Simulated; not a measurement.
# Structures of RhPb: which is lowest?

Plane-wave DFT with scalar-relativistic PAW potentials, cutoff 500 eV, Γ-centred meshes chosen by cell and gap, Gaussian smearing with energies taken to zero width. Every cell was relaxed (cell and atoms) in a run of its own, within the symmetry of its start. Functional: r2SCAN.

Relaxed structures (starts from databases or built by putting these elements on another compound's sites):
A. P4/mmm, 2 atoms in the computed cell, a = 3.433 Å, c = 3.186 Å; sites (symmetry × multiplicity) Pb 4/mmm × 1, Rh 4/mmm × 1; start: built
B. Pm-3m, 2 atoms in the computed cell, a = 3.346 Å; sites (symmetry × multiplicity) Pb m-3m × 1, Rh m-3m × 1; start: built
C. P6/mmm, 6 atoms in the computed cell, a = 5.705 Å, c = 4.459 Å; sites (symmetry × multiplicity) Rh mmm × 3, Pb -6m2 × 2 + 6/mmm × 1; start: database

Rank them by energy. Could pressure change the order?

| structure | group | E − E(lowest) (meV/atom) | V (Å³/atom) | gap on mesh (eV) |
| --- | --- | --- | --- | --- |
| C | P6/mmm | 0.0 | 20.95 | 0.00 |
| A | P4/mmm | 234 | 18.77 | 0.00 |
| B | Pm-3m | 237 | 18.72 | 0.00 |

C is lowest, 234 meV/atom under A. B is denser by 2.22 Å³/atom, so pressure favours it: ΔE/ΔV, with ΔE in eV and 1 eV/Å³ = 160.2 GPa, gives about 17 GPa for equal enthalpy if both cells were rigid; at such pressures compression changes ΔV much, so this is a scale only. Other structures may lie lower than all of these, and vibrations aren't counted.

Spin-orbit coupling is left out, which matters for the bands of heavy elements. For Tl, Pb and Bi spin-orbit coupling shifts energies too.

Time and hardware: 3 timed runs behind this (r2SCAN cell relaxation; inputs of 2 to 6 atoms) took 47 s to 6.2 min of wall time each, on one thread of Arm Neoverse V1 (where recorded). Launch command of the longest: `dft run input.yaml --threads 1 --pin off --max-ram 1331MiB --backend cpu --events-out ev --progress --plain --runs-dir out`. Some hosts were shared, so the times are rough. The program was a development build.
